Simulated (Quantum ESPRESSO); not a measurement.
Input of a Quantum ESPRESSO 7.5 run:

Contents of pw.in:

```
&CONTROL
  calculation = 'scf'
  prefix = 'pwscf'
  outdir = './tmp'
  pseudo_dir = './pseudo'
  tprnfor = .true.
  tstress = .true.
  disk_io = 'low'
/
&SYSTEM
  ibrav = 0
  nat = 2
  ntyp = 2
  ecutwfc = 45
  ecutrho = 360
  nbnd = 16
  occupations = 'smearing'
  smearing = 'fd'
  degauss = 0.00367493
/
&ELECTRONS
  conv_thr = 4d-10
  electron_maxstep = 120
  mixing_beta = 0.5
/
ATOMIC_SPECIES
Tl   204.3800 tl_pbesol_v1.2.uspp.F.UPF
Br    79.9040 br_pbesol_v1.4.uspp.F.UPF
CELL_PARAMETERS angstrom
   3.9800000000    0.0000000000    0.0000000000
   0.0000000000    3.9800000000    0.0000000000
   0.0000000000    0.0000000000    3.9800000000
ATOMIC_POSITIONS crystal
Tl     0.0000000000    0.0000000000    0.0000000000
Br     0.5000000000    0.5000000000    0.5000000000
K_POINTS automatic
7 7 7 0 0 0
```

pp_density.in

```
&INPUTPP
  prefix = 'pwscf'
  outdir = './tmp'
  filplot = 'density.dat'
  plot_num = 0
/
&PLOT
  nfile = 1
  filepp(1) = 'density.dat'
  iflag = 3
  output_format = 6
  fileout = 'density.cube'
/
```

pp_potential.in

```
&INPUTPP
  prefix = 'pwscf'
  outdir = './tmp'
  filplot = 'potential.dat'
  plot_num = 11
/
&PLOT
  nfile = 1
  filepp(1) = 'potential.dat'
  iflag = 3
  output_format = 6
  fileout = 'potential.cube'
/
```

Potentials or basis: GBRV 1.5 PBEsol.

Run with:

```sh
$ OMP_NUM_THREADS=1 mpirun -n 2 pw.x -nk 2 -in pw.in > pw.out
$ OMP_NUM_THREADS=1 mpirun -n 1 pp.x -in pp_density.in > pp_density.out
$ OMP_NUM_THREADS=1 mpirun -n 1 pp.x -in pp_potential.in > pp_potential.out
```

Q: What does it give for the pressure?

A: -1.3 GPa.

Q: Predict the band gap on the k mesh.

A: 2.19 eV, direct.

Caveat: spin-orbit coupling is left out, which as a rule narrows the gap of such compounds by several tenths of an eV; an odd mesh through Γ misses points on the zone boundary, where band edges often lie.

Run time: the PBEsol single point behind this (2 atoms in its input) needed 16 s (wall time) on 2 MPI ranks of Arm Neoverse V2. The host was shared with other jobs.
